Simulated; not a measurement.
# Fe (Fmmm): reference runs

Reference runs on Fe: the cell as given and a disturbed copy.

All numbers are computed with an electronic-structure code; they aren't measurements. Logs are shortened: lines on timing, memory, paths and dates and some standing lists are left out, and cuts for length are marked.

## (1) The crystal as given

It takes space group Fmmm (No. 69, orthorhombic). Conventional cell: a = 2.997 Å, b = 3.883 Å, c = 3.930 Å, α = 90.00°, β = 90.00°, γ = 90.00°. Fe (site symmetry mmm) is surrounded by 12 Fe at 2.45 to 2.76 Å.

## (2) Single point, PBEsol, collinear spin, ferromagnetic start

The input, input.yaml:

```yaml
crystal:
  lattice:
    - [0.0, 1.9417396906, 1.9651051623]
    - [1.4984397099, 0.0, 1.9651051623]
    - [1.4984397099, 1.9417396906, 0.0]
  atoms:
    - { symbol: Fe, position: [0.0, 0.0, 0.0], spin: 3.0 }
kpoints:
  mp_grid: { grid: [13, 13, 13] }
scf:
  occupations: { method: fermi_dirac, width: 0.05 }
hamiltonian:
  xc: pbesol
  pseudopotentials: { kind: all_electron, lapw: { basis_error: 0.001 } }
magnetization:
  spin_polarized: true
output:
  forces: true
  stress: true
  eigenvalues: true
  populations: true
```

Potentials or basis: all-electron LAPW, scalar-relativistic.

Started as:

```bash
dft run input.yaml --threads 2 --pin off --max-ram 6144MiB --backend cpu --events-out ev --progress --plain --runs-dir out
```

The log of the run:

```text
Warning: RAYON_NUM_THREADS=2 ignored (pool sized by the plan → 2); use --threads N
Fe: projections on atomic orbitals take those of the free atom 1s2 2s2 2p6 3s2 3p6 3d6 4s2, of charge +0.00 (hamiltonian.pseudopotentials.projection_atoms)
LAPW: plane waves up to 9.109 Å⁻¹, error target 1.0e-3 eV per atom; small_component_spin mean_spin; Fe in spheres of 1.226 Å, 16 of its electrons in bands, Dirac shells [] (how accurate: hamiltonian.pseudopotentials.lapw.basis_error, Limitations)
Engine: dft, aarch64-unknown-linux-gnu
Pseudopotentials: kind: all_electron
Pseudopotential: Fe, LAPW, valence charge 16, lapw/all_electron/scalar/gaussian/Fe, Koelling and Harmon's equation, gaussian nucleus
Functional definition: PBEsol
  exchange = pbesol_x
  correlation = pbesol_c
Crystal: 1 atoms, lattice volume = 11.435 Å³
Basis set: ecut = 316.131879380282 eV, 149 PW (Γ), FFT grids on a1−a2, a2, a3, exchange–correlation at level 2
Bands: 14, of which v1, the nominal top of the filled ones, is band 8 counted from 1 (7 counted from 0)
Symmetry: 8 space group operations
Space group: Fmmm (ITA 69), of the structure as read, at distance tolerance 2.3e-5 Å
Magnetic group: BNS 69.521 (UNI 619), of the structure as read, at distance tolerance 2.3e-5 Å
k-points: 343 of 2197
Non-local potential: Fe, projectors of the file, none
Initial density: superposition of atomic densities (chi_scale 0.1, normalization cell)
Starting moments: Σ|m| = 3 μB on 1 of 1 site
Initial wavefunctions: plane waves of lowest kinetic energy (no species holds an atomic orbital)
Functional: x = pbesol(κ = 0.804, μ = 0.12345679012345678), c = pbesol(β = 0.046)
iter 1 solved again at ethr=4.41e-5 eV; its pass at ethr=1.00e-1 eV (dr2=7.06e-3 eV) is discarded
SCF iter   1: F=—  HF=-34602.353782 eV  |F-HF|=—  |Δ(HF+E_count)|=         —  Δρ=3.34e-2 (↑3.34e-2 ↓3.14e-2)  dr2=7.18e-3  dr2_m=1.06e-1  M=2.300 μB ∫|m|=2.327 μB  β_m=0.30  ethr=4.41e-5  ⟨swp⟩=3.3  Hψ=72684  notcnv=0
Mixer restart at iter 1: flushing history
preconditioner: auto → none  [metal: Δε(μ)=0.002 eV  Ē_g=15.001 eV  σ=0.050 eV  W_gap=0.01  n_scr=0 (ndim 8)  ℏωp=31.1 eV  f_vac=0.000  D(μ)=1.11/eV (n_scr^D=14)]
SCF iter   2: F=—  HF=-34602.383616 eV  |F-HF|=—  |Δ(HF+E_count)|=   2.98e-2  Δρ=2.24e-2 (↑2.24e-2 ↓2.20e-2)  dr2=1.60e-3  dr2_m=5.08e-2  M=2.301 μB ∫|m|=2.342 μB  β_m=0.51  ethr=4.41e-5  ⟨swp⟩=2.1  Hψ=27054  notcnv=0
SCF iter   3: F=—  HF=-34602.443175 eV  |F-HF|=—  |Δ(HF+E_count)|=   5.96e-2  Δρ=1.15e-2 (↑1.15e-2 ↓9.91e-3)  dr2=2.09e-3  dr2_m=1.10e-2  M=2.187 μB ∫|m|=2.260 μB  β_m=0.48  ethr=1.00e-5  ⟨swp⟩=3.0  Hψ=30679  notcnv=0
iter 4 solved again at ethr=3.66e-8 eV; its pass at ethr=1.00e-5 eV (dr2=5.85e-6 eV) is discarded
SCF iter   4: F=—  HF=-34602.439307 eV  |F-HF|=—  |Δ(HF+E_count)|=   3.87e-3  Δρ=3.33e-4 (↑3.33e-4 ↓2.98e-4)  dr2=5.85e-6  dr2_m=8.18e-6  M=2.179 μB ∫|m|=2.274 μB  β_m=0.74  ethr=3.66e-8  ⟨swp⟩=2.8  Hψ=47500  notcnv=0
SCF iter   5: F=—  HF=-34602.440317 eV  |F-HF|=—  |Δ(HF+E_count)|=         —  Δρ=1.12e-4 (↑1.12e-4 ↓1.08e-4)  dr2=4.16e-7  dr2_m=1.06e-6  M=2.178 μB ∫|m|=2.273 μB  β_m=0.87  ethr=3.66e-8  ⟨swp⟩=2.9  Hψ=25179  notcnv=0
the basis was enlarged: its passes take 567.4 KiB over the memory plan, 2 of 2 planned eigensolver slots
SCF iter   6: F=—  HF=-34602.440395 eV  |F-HF|=—  |Δ(HF+E_count)|=   7.85e-5  Δρ=1.59e-4 (↑1.45e-4 ↓1.59e-4)  dr2=1.20e-7  dr2_m=2.37e-6  M=2.174 μB ∫|m|=2.270 μB  β_m=0.82  ethr=2.60e-9  ⟨swp⟩=3.0  Hψ=27026  notcnv=0
SCF iter   7: F=—  HF=-34602.440391 eV  |F-HF|=—  |Δ(HF+E_count)|=   4.50e-6  Δρ=3.29e-5 (↑2.89e-5 ↓3.29e-5)  dr2=2.29e-9  dr2_m=9.96e-8  M=2.173 μB ∫|m|=2.270 μB  β_m=0.91  ethr=7.48e-10  ⟨swp⟩=3.0  Hψ=25466  notcnv=0
SCF iter   8: F=—  HF=-34602.440392 eV  |F-HF|=—  |Δ(HF+E_count)|=   1.16e-6  Δρ=5.96e-6 (↑5.71e-6 ↓5.96e-6)  dr2=5.33e-10  dr2_m=3.40e-9  M=2.174 μB ∫|m|=2.270 μB  β_m=0.89  ethr=1.43e-11  ⟨swp⟩=4.0  Hψ=29646  notcnv=0
SCF iter   9: F=-34602.440392 eV  HF=-34602.440392 eV  |F-HF|=1.66e-9  |Δ(HF+E_count)|=   4.05e-8  Δρ=6.64e-7 (↑5.06e-7 ↓6.64e-7)  dr2=3.67e-11  dr2_m=2.52e-11  M=2.174 μB ∫|m|=2.270 μB  ethr=3.33e-12  ⟨swp⟩=3.0  Hψ=26411  notcnv=0
SCF 1 converged in 9 iterations: F = -34602.440392 eV  dr2 = 3.67e-11
the search or the solves at the SCF's close seem to have found levels that the self-consistency loop had missed (the run counts 1). By its estimate they hold under 1e-12 electrons; where the run keeps them, the occupations were computed again with them
SCF converged after 9 iterations
Magnetization: 2.1735 μB (9.0868 up, 6.9132 down)
Absolute magnetization: 2.2697 μB (∫|ρ↑−ρ↓|)
Spin contamination: 0.0325 ħ² per cell (⟨S²⟩ above its minimum at these occupations)
Per-site moments (μB) at R_I (Å): [(2.2197109564031887, 1.2263435908194185)]
Free energy (F): -34602.440392 eV
Harris-Foulkes:  -34602.440392 eV  (|F-HF|=1.66e-9)
Internal energy: -34602.430959 eV  (E = F + TS)
E sigma→0 (E₀):  -34602.435676 eV
Entropy (-TS):   -0.009433 eV (-9.433 meV/atom)
Fermi energy:    18.384432 eV
--- Per-component energies (eV) ---
  E_band       = -212.994807
  E_kinetic    = 35072.732932
  E_xc         = -1490.035761
  E_electrostatic = -68185.128130  (all electrons and nuclei)
  E_smearing   = -0.009433  (= −TS)
  E_closure    = 0.000000  (closes the sum)
  E_atoms      = -34592.699444  (free atoms, spherical and without spin; not in F)
  Σ components = -34602.440392   (vs F -34602.440392, Δ=0.00e0)
  Basis errors (estimates in eV, not in F): energy 2.6e-4 per atom: plane waves 2.3e-4 (1.2e-4 summed), levels above the bands 1.8e-184, relativity 3.2e-8, radial functions 3.1e-5, core shells 6.2e-9; eigenvalues (radial functions only) 1.9e-5; not estimated: angular momenta, meshes, grids; target (lapw.basis_error) 1.0e-3; muffin-tin radii Fe 1.226 Å
--- Forces (eV/Å), atoms counted from 1 ---
  atom   1  Fe    -0.00000000     0.00000000     0.00000000
  max |Σ_I F_I| component: 9.24e-31 eV/Å
--- Stress (GPa, compression-positive) ---
      -15.782216      -0.000000       0.000000
       -0.000000      -7.219515       0.000000
        0.000000       0.000000      -8.605098
  P = ⅓ Tr σ = -10.5356 GPa (-105.356 kbar)
--- Band table (eV; the first three rows and the last of 686) ---
  k-point 0 ↑: bands = ["-69.4152", "-35.3506", "-35.3476", "-35.3402", "9.7917", "15.9115", "16.0037", "16.3445", "17.0638", "17.4596", "41.4797", "42.9702", "43.2282", "47.5958"]
  k-point 1 ↑: bands = ["-69.4109", "-35.3710", "-35.3540", "-35.3445", "10.0296", "15.9243", "16.0125", "16.3851", "17.0265", "17.4315", "40.6530", "42.2559", "42.9861", "46.7259"]
  k-point 2 ↑: bands = ["-69.3987", "-35.4369", "-35.3731", "-35.3455", "10.7143", "15.8798", "15.9337", "16.6594", "16.9612", "17.3849", "37.8204", "41.1931", "42.6725", "45.8780"]
  k-point 342 ↓: bands = ["-66.7451", "-33.2262", "-32.9785", "-32.8390", "14.8256", "16.2570", "18.7664", "20.2115", "20.5422", "21.5110", "27.4452", "34.6909", "36.7511", "41.9362"]
--- Löwdin populations: 1 site ---
  site symbol       q [e]    m [muB]
     0     Fe     25.7781     2.2387
  spilling = 0.008536 (of n_electrons = 26.000000)
```

populations.tsv:

```text
# site	symbol	l	j	q_up	q_dn
# orbitals = lowdin
# n_electrons = 26.000000
# spilling = 0.008536
# projection_atom_Fe: 1s2 2s2 2p6 3s2 3p6 3d6 4s2
0	Fe	0_1S	-	0.999993	0.999993
0	Fe	0_2S	-	0.999620	0.999631
0	Fe	0_3S	-	0.990745	0.991124
0	Fe	0_4S	-	0.454630	0.503446
0	Fe	1_2P	-	2.999994	2.999997
0	Fe	1_3P	-	2.998808	2.998557
0	Fe	2_3D	-	4.564584	2.276952
```

Wall time 21 s (2 threads of Arm Neoverse V2, shared host); peak memory 0.6 GiB.

What came out:

```yaml
Free_energy: -34602.4404 eV
Pressure: -10.5 GPa
Band_gap_on_the_k_mesh: none (metal or under the smearing width)
Net_moment: 2.17 μB per cell
Absolute_moment: 2.27 μB per cell
Site_moments: Fe +2.22 μB
```

## (3) Single point, PBEsol, collinear spin, ferromagnetic start (cell strained at random at fixed volume)

input.yaml: that of step 2 with these lines changed.

```diff
@@ -2,7 +2,7 @@
   lattice:
-    - [0.0, 1.9417396906, 1.9651051623]
-    - [1.4984397099, 0.0, 1.9651051623]
-    - [1.4984397099, 1.9417396906, 0.0]
+    - [0.022659, 1.950637, 1.983711]
+    - [1.540589, 0.037744, 1.963694]
+    - [1.534376, 1.925584, 0.042032]
   atoms:
-    - { symbol: Fe, position: [0.0, 0.0, 0.0], spin: 3.0 }
+    - { symbol: Fe, position: [0.001463, -0.010658, 0.003231], spin: 3.0 }
 kpoints:
```

Potentials or basis: all-electron LAPW, scalar-relativistic.

Started as:

```bash
dft run input.yaml --threads 2 --pin off --max-ram 6144MiB --backend cpu --events-out ev --progress --plain --runs-dir out
```

It took 69 s on 2 threads of Arm Neoverse V2, shared host; peak memory 1.3 GiB.

It converged, with:

```
Free energy            : -34602.4250 eV
Pressure               : -9.5 GPa
Band gap on the k mesh : none (metal or under the smearing width)
Net moment             : 2.21 μB per cell
Absolute moment        : 2.30 μB per cell
Site moments           : Fe +2.25 μB
```

Stress tensor (GPa, compression positive):
```
-16.06  -0.90  -1.07
 -0.90  -5.12  -2.63
 -1.07  -2.63  -7.24
```

Levels at points of the mesh, in eV from the Fermi level:
Spin up:
```
           k point  band 7  band 8  band 9  band 10  band 11  band 12
(0.00, 0.00, 0.00)   -2.35   -1.96   -1.44    -0.90    22.71    24.37
```
Spin down:
```tsv
k point	band 3	band 4	band 5	band 6	band 7	band 8	band 9	band 10	band 11	band 12
(0.00, 0.00, 0.00)	-51.18	-51.17	-8.35	-0.77	-0.43	0.17	1.08	1.91	22.64	24.38
```
